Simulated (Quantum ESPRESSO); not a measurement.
## CSO under changes of volume

One of the cells (26.051 Å³/atom); the others are scaled copies at fixed shape and fractional positions:

```
S O C
1.0
     2.60072   -3.62786    0.00000
     2.60072    3.62786    0.00000
    -0.93099    0.00000    4.14162
S O C
1 1 1
Direct
  0.31168 0.31168 0.99850
  0.78374 0.78374 0.43643
  0.58039 0.58039 0.24835
```

The cell comes from a database or a generator and needn't be the stable form of this composition.

| Quantity | Value |
| --- | --- |
| Program | Quantum ESPRESSO 7.5 |
| Functional | LDA |
| Potentials or basis | GBRV 1.5 LDA |
| Cutoff | 612 eV |
| Density cutoff | 4898 eV |
| k mesh | 7 × 7 × 7 |
| Occupations | fermi-dirac, width 0.05 eV |
| Spin | no spin polarisation |

```csv
volume (Å³/atom),energy over the lowest point (meV/atom),pressure (GPa),gap on the mesh (eV)
24.488,4.25,2.0,4.92
25.009,0.00,0.5,4.87
25.530,0.42,-0.9,4.83
26.051,5.06,-2.1,4.79
26.572,13.52,-3.2,4.74
27.093,25.43,-4.2,4.70
27.614,?,?,?
```

What does the run at 27.614 Å³/atom give?

Energy over the lowest point 40.45 meV/atom; pressure -5.1 GPa; gap on the mesh 4.66 eV.

Worked out: A Birch-Murnaghan fit of order 3 (a polynomial in V^(-2/3)) to the other rows has its minimum at 25.22 Å³/atom with B0 = V·E''(V) = 67 GPa and B' = 3.9 at fixed shape and positions, which overstates the stiffness. It gives 40.46 meV/atom at 27.614 Å³/atom, against the run's 40.45, and -dE/dV = -5.1 GPa, against -5.1. A straight line through the other rows of the gap, of slope -2.16 eV per unit of ln V, extrapolates to 4.66 eV, against the run's 4.66.

Energies are extrapolated to zero smearing.

Caveats: an odd mesh through Γ misses points on the zone boundary, where band edges often lie.

Timing: 7 timed runs behind this (LDA single point; inputs of 3 atoms) took 36 to 43 s of wall time each (median 37 s), on 2 MPI ranks of AMD EPYC 7R43 (Zen 3). Launch command: `OMP_NUM_THREADS=1 mpirun -n 2 pw.x -nk 2 -in pw.in > pw.out`. The hosts were shared with other jobs, which can slow a run.
